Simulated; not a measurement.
# RuTe2 (Te2Ru-type): zero-pressure volume and bulk modulus with r²SCAN + D4

One table from this session's results is given with a row withheld; the runs are named, their logs left out.

Program: an electronic-structure code. Level of theory: DFT r²SCAN + D4, scalar-relativistic, plane waves, PAW. These are calculated values, not measurements.

2 further runs of the same task are left out: 1 that didn't finish, 1 set aside as unsound or not needed. Runs told in other sessions of the task aren't counted.

## The system as given

Symmetry: Pnnm, No. 58, orthorhombic system. The conventional cell has a = 5.277 Å, b = 6.403 Å, c = 4.024 Å, α = 90.00°, β = 90.00°, γ = 90.00°. Around Te (site symmetry m) lie 3 Ru at 2.62 to 2.64 Å and 1 Te at 2.89 Å. Around Ru (site symmetry 2/m) lie 6 Te at 2.62 to 2.64 Å.

Structure file:

```cif
data_structure
_symmetry_space_group_name_H-M 'P 1'
_symmetry_Int_Tables_number 1
_cell_length_a 5.2774
_cell_length_b 6.4026
_cell_length_c 4.0236
_cell_angle_alpha 90.000
_cell_angle_beta 90.000
_cell_angle_gamma 90.000
_cell_volume 135.95
loop_
_atom_site_label
_atom_site_type_symbol
_atom_site_fract_x
_atom_site_fract_y
_atom_site_fract_z
_atom_site_occupancy
Te1 Te 0.22070 0.36627 0.00000 1
Te2 Te 0.77930 0.63373 0.00000 1
Te3 Te 0.72070 0.13373 0.50000 1
Te4 Te 0.27930 0.86627 0.50000 1
Ru1 Ru 0.00000 0.00000 0.00000 1
Ru2 Ru 0.50000 0.50000 0.50000 1
```

At PBE, an earlier run found 3.96 GPa for this cell of 22.659 Å³/atom (4×4×6 mesh), mesh gap 0.46 eV, no moment left. The cell is compressed at this level.

Set-up of the first run:

File input.yaml:

```yaml
crystal:
  lattice:
    - [5.2773783894, -9.0e-09, 0.0]
    - [-1.09e-08, 6.4026466218, 0.0]
    - [0.0, 0.0, 4.0235739407]
  atoms:
    - { symbol: Te, position: [0.2206953109, 0.3662653074, 0.0] }
    - { symbol: Te, position: [0.7793046891, 0.6337346926, 0.0] }
    - { symbol: Te, position: [0.7206953058, 0.1337347018, 0.5] }
    - { symbol: Te, position: [0.2793046942, 0.8662652982, 0.5] }
    - { symbol: Ru, position: [0.0, 0.0, 0.0], spin: 0.05 }
    - { symbol: Ru, position: [0.5, 0.5, 0.5], spin: -0.05 }
basis:
  ecutwfc: 500
  ecutrho_ratio: 4
kpoints:
  mp_grid: { grid: [4, 4, 6] }
hamiltonian:
  xc: r2scan
  dispersion: d4
scf:
  occupations: { method: gaussian, width: 0.05 }
output:
  forces: true
  stress: true
  eigenvalues: true
  populations: true
magnetization:
  spin_polarized: true
relax:
  f_tol: 0.02
  max_steps: 40
  cell: { stress_tol: 0.2, fix: [volume] }
checkpoint:
  read: start.run
  write: ck
  compress: false
  write_wavefunctions: false
  write_every: 100000
```

start.run holds the state of a PBE run on this cell.

On the command line:

```sh
$ dft run input.yaml --threads 4 --pin off --max-ram 8192MiB --backend cpu --events-out ev --progress --plain --runs-dir out
```

Among the steps run: At the given cell; Stepping to 22.852 Å³/atom; Stepping to 22.896 Å³/atom; Volume × 0.98 of the new zero; Volume × 1.02 of the new zero; Volume × 0.96 of the new zero.

One of the session's tables, all rows but one given; the rest of the session is left out.

It belongs to the step «Energy and pressure against volume». 

```
volume (Å³/atom)  energy (meV/atom)  pressure (GPa)
          21.980              14.73            5.35
          22.438                  ?               ?
          22.896               0.00            0.01
          23.354               3.22           -2.22
```

**Question.** Estimate the row for volume (Å³/atom) = 22.438.

Worked estimate for «energy (meV/atom)». A straight line through the neighbours (21.980, 14.73) and (22.896, 0.00) gives 14.73 + (0.00 − 14.73) × (22.438 − 21.980) / (22.896 − 21.980) = 7.37; a parabola fitted to 3 rows on both sides gives 3.84.

As computed: energy (meV/atom): 3.55; pressure (GPa): 2.52. In «energy (meV/atom)» the line misses by +3.82 and the parabola by +0.29.

Caveats from the session: Warnings in the runs' records: seeded moment not kept, relaxed geometry near dispersion switch.

Cost: 7 of the runs behind this (inputs of 6 atoms) took 55 s to 2.4 min of wall time each (median 2.4 min), on 4 threads of Arm Neoverse V1. Among them: PBE fixed-volume relaxation, 55 s. The hosts were shared, so the times are rough. The program was a development build.
